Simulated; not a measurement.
Input, command and steps of a relaxation.

```yaml
crystal:
  lattice:
    - [-1.573415, 1.573415, 1.573415]
    - [1.573415, -1.573415, 1.573415]
    - [1.573415, 1.573415, -1.573415]
  atoms:
    - { symbol: Mo, position: [0.0, 0.0, 0.0] }
basis:
  ecutwfc: 420
kpoints:
  mp_grid: { grid: [18, 18, 18] }
hamiltonian:
  xc: pbe
scf:
  occupations: { method: gaussian, width: 0.1 }
output:
  forces: true
  stress: true
  eigenvalues: true
relax:
  adjacent_minimum: "off"
  f_tol: 0.005
  max_steps: 80
  cell: { stress_tol: 0.05 }
```

```bash
dft run input.yaml --threads 1 --pin off --max-ram 2560MiB --backend cpu --events-out ev --progress --plain --runs-dir out
```

All numbers below come from an electronic-structure code, DFT PBE, scalar-relativistic, plane waves, PAW.

Of 5 frames 4 are shown, positions in Å and forces in eV/Å; the SCF threshold varies from step to step. Steps run on the plane waves of an earlier cell, with a Pulay correction in the pressure. The basis is chosen afresh for the last frame, the zero of the energies, and at times for earlier ones too; energy and pressure step there, also at an unchanged geometry. The mark taken_back stands on steps that the optimiser undid.

```xyz
1
Lattice="-1.5734 1.5734 1.5734 1.5734 -1.5734 1.5734 1.5734 1.5734 -1.5734" Properties=species:S:1:pos:R:3:forces:R:3 pbc="T T T" step=1 free_energy_over_end_meV_per_atom=2.17 pressure_GPa=3.46
Mo    0.0000    0.0000    0.0000    0.0000    0.0000    0.0000
1
Lattice="-1.5933 1.5933 1.5933 1.5933 -1.5933 1.5933 1.5933 1.5933 -1.5933" Properties=species:S:1:pos:R:3:forces:R:3 pbc="T T T" step=2 free_energy_over_end_meV_per_atom=7.86 pressure_GPa=-6.09 taken_back
Mo    0.0000    0.0000    0.0000    0.0000    0.0000    0.0000
1
Lattice="-1.5805 1.5805 1.5805 1.5805 -1.5805 1.5805 1.5805 1.5805 -1.5805" Properties=species:S:1:pos:R:3:forces:R:3 pbc="T T T" step=3 free_energy_over_end_meV_per_atom=0.07 pressure_GPa=-0.14
Mo    0.0000    0.0000    0.0000    0.0000    0.0000    0.0000
1
Lattice="-1.5802 1.5802 1.5802 1.5802 -1.5802 1.5802 1.5802 1.5802 -1.5802" Properties=species:S:1:pos:R:3:forces:R:3 pbc="T T T" step=5 free_energy_over_end_meV_per_atom=0.00 pressure_GPa=0.00
Mo    0.0000    0.0000    0.0000    0.0000    0.0000    0.0000
```

It took 11 s on 1 thread of Arm Neoverse V1 (shared host), peak memory 0.31 GiB.